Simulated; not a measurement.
The system is InAs.

```
In As
1.0
     4.31140    0.00000    0.00000
    -2.15570    3.73378    0.00000
     0.00000    0.00000    7.08879
In As
2 2
Direct
  0.33333 0.66667 0.00059
  0.66667 0.33333 0.50059
  0.33333 0.66667 0.37491
  0.66667 0.33333 0.87491
```

Measurements of this composition are mostly on another form, of space group No. 216.

```yaml
Program: an electronic-structure code
Task: relaxation of cell and atoms
Functional: HSEsol
Potentials_or_basis: built-in PAW
Cutoff: "420 eV (not typed: the program's choice for these potentials)"
k_mesh: 4 × 4 × 2
Occupations: fermi-dirac, width 0.05 eV
Spin: no spin polarisation
```

At the start: volume 28.53 Å³/atom.

**Question.** How do energy, volume and symmetry change on relaxing?

**Answer.** It ends after 5 steps and the volume is 27.64 Å³/atom (-3.1 %); space group P6_3mc (No. 186, to 0.05 Å).

The path:
```tsv
step	energy change (eV)	largest force (eV/Å)	volume (Å³)
1	0.0000	0.0108	114.11
2	-0.0149	0.0064	108.43
3	-0.0233	0.0052	110.69
4	-0.0234	0.0062	110.55
5	-0.0226	0.0062	110.55
```

Final structure:
```
CELL_PARAMETERS angstrom
4.27745 0.00000 0.00000
-2.13872 3.70438 0.00000
0.00000 0.00000 6.97657
ATOMIC_POSITIONS crystal
In 0.33333 0.66667 0.00014
In 0.66667 0.33333 0.50014
As 0.33333 0.66667 0.37536
As 0.66667 0.33333 0.87536
```

Caveat: the k mesh is coarse (spacing up to 0.44 Å⁻¹), so the values aren't converged, least of all with exact exchange; the plane-wave basis is chosen anew once the cell has moved, so the energies of steps on either side of that aren't comparable; the PAW data sets come from PBE, with cores solved anew for the run's functional, which leaves a small shift of forces and pressure.

Time and hardware: the HSEsol cell relaxation behind this (4 atoms in its input) took 2.1 min of wall time on 2 threads of Arm Neoverse V1, with a peak memory of 1.1 GiB. The command was `dft run input.yaml --threads 2 --pin off --max-ram 5632MiB --backend cpu --events-out ev --progress --plain --runs-dir out`. The host was shared, and the program was a development build.
